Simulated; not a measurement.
**Li2Se with phosphorus replacing Se: a ladder of calculations**

Cell of run 1: a supercell of Li2Se (antifluorite type, Fm-3m) built from a computed structure from the Materials Project (it need not be an observed phase), with all atoms left at the host's positions.

Space group Fm-3m (No. 225); a = 11.9042 Å.

```csv
site,Wyckoff,site symmetry,x,y,z
Li1,32f,.3m,0.3750,0.3750,0.3750
Li4,32f,.3m,0.8750,0.6250,0.6250
P,4a,m-3m,0.0000,0.0000,0.0000
Se18,24d,m.mm,0.2500,0.2500,0.0000
Se24,4b,m-3m,0.5000,0.5000,0.5000
```

One atom of each set is listed; the run and its k-mesh use a cell of 24 atoms with edges of 8.42, 8.42, 8.42 Å.

Relaxed positions (PBE, cell held):

Li1 (0.3731, 0.3731, 0.3731)
Li4 (0.8812, 0.6188, 0.6188)
P (0.0000, 0.0000, 0.0000)
Se18 (0.2500, 0.2500, 0.0000)
Se24 (0.5000, 0.5000, 0.5000)

All runs are DFT with the program (plane waves and PAW, scalar-relativistic unless spin–orbit coupling is named, Γ-centred meshes, Fermi–Dirac smearing where given) in this cell, at cell charge -1.

Run 1: PBE, atoms at the host's positions; 420 eV, 3×3×3 k-points, smearing 0.01 eV.
Run 2: PBE, atoms relaxed; 420 eV, 3×3×3 k-points, smearing 0.01 eV.
Run 3: r2SCAN, at the relaxed atoms; 500 eV, 3×3×3 k-points, smearing 0.01 eV.

| run | Li4 V_zz (η) | Se18 V_zz (η) |
| --- | --- | --- |
| 1 | -0.11 (0.00) | -4.21 (0.07) |
| 2 | -0.14 (0.00) | -0.75 (0.79) |
| 3 | ? | ? |

V_zz in 10²¹ V/m²; 2 of the 5 sets of like atoms are followed.

Problem. Estimate the row of run 3.

Solution. Li4: -0.14 (0.00); Se18: -0.82 (0.61). It lies nearest to run 2, from whose tensors on these sites it differs by 0.08 at most (largest principal value of the difference, on Se18). Taken one at a time, the positions of the atoms (as given or relaxed) move the tensors on these sites by up to 3.47 (largest principal value of the change, on Se18), the functional (r2SCAN with its higher cutoff) by 0.08 (Se18). The defect's own atom has next to no gradient in any run.

The defect repeats with the cell of 24 atoms, so it feels its images: sites between two images don't show the values beside a lone defect, and zeros or small values of η there can come from the images' arrangement. A uniform background compensates the cell's charge. With these PAW files V_zz is typically within 2 to 3 % of all-electron values, but misses above 10 % occur on Li. The relaxation keeps the site symmetry m-3m of the start, so the impurity can't leave its site; a start off the site could end lower. In run 1 the atoms aren't at the calculated equilibrium (largest force 0.58 eV/Å).

Time and hardware: 3 timed runs behind this (inputs of 24 atoms) took 11 to 29 s of wall time each, on one thread of AMD EPYC 9R45 (Zen 5). Launch command: `dft run input.yaml --threads 1 --pin off --max-ram 2560MiB --backend cpu --events-out ev --progress --plain --runs-dir out`. The machines were shared with other jobs. The program was a development build.
